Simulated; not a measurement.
NbRu:

```
Ru Nb
1.0
     2.32893   -1.63712    0.00000
     2.32893    1.63712    0.00000
    -0.01449    0.00000    4.23709
Ru Nb
1 1
Direct
  0.50000 0.50000 0.50000
  0.00000 0.00000 0.00000
```

The cell comes from a database or a generator and needn't be the stable form of this composition.

```yaml
Program: an electronic-structure code
Task: relaxation of cell and atoms
Functional: PBEsol
Dispersion: D4
Potentials_or_basis: built-in PAW
Cutoff: "420 eV (not typed: the program's choice for these potentials)"
k_mesh: 10 × 10 × 6
Occupations: fermi-dirac, width 0.05 eV
Spin: no spin polarisation
```

At the start: volume 16.15 Å³/atom.

**Question.** Where does the relaxation end?

**Answer.** It ends after 6 steps and the volume is 15.27 Å³/atom (-5.5 %); space group Cmmm (No. 65, to 0.05 Å).

The path:
| step | energy change (eV) | largest force (eV/Å) | volume (Å³) |
| --- | --- | --- | --- |
| 1 | 0.0000 | 0.0000 | 32.31 |
| 2 | -0.0713 | 0.0000 | 30.73 |
| 3 | -0.0721 | 0.0000 | 30.53 |
| 4 | -0.0722 | 0.0000 | 30.55 |
| 5 | -0.0722 | 0.0000 | 30.55 |
| 6 | -0.0718 | 0.0000 | 30.55 |

Final structure:
```xyz
2
Lattice="2.2702 -1.6080 0.0039 2.2702 1.6080 0.0039 -0.0071 0.0000 4.1840" Properties=species:S:1:pos:R:3 pbc="T T T"
Ru    2.2667    0.0000    2.0959
Nb    0.0000    0.0000    0.0000
```

Caveat: the plane-wave basis is chosen anew once the cell has moved, so the energies of steps on either side of that aren't comparable; pairwise dispersion overbinds metals, which lowers pressure and volume; the PAW data sets come from PBE, with cores solved anew for the run's functional, which leaves a small shift of forces and pressure.

Cost: the PBEsol+D4 cell relaxation behind this (2 atoms in its input) needed 46 s of wall time on 2 threads of Intel Xeon at 2.5 GHz (Skylake/Cascade Lake), with a peak memory of 0.44 GiB. Command: `dft run input.yaml --threads 2 --pin off --max-ram 5632MiB --backend cpu --events-out ev --progress --plain --runs-dir out`. The host was shared, and the program was a development build.
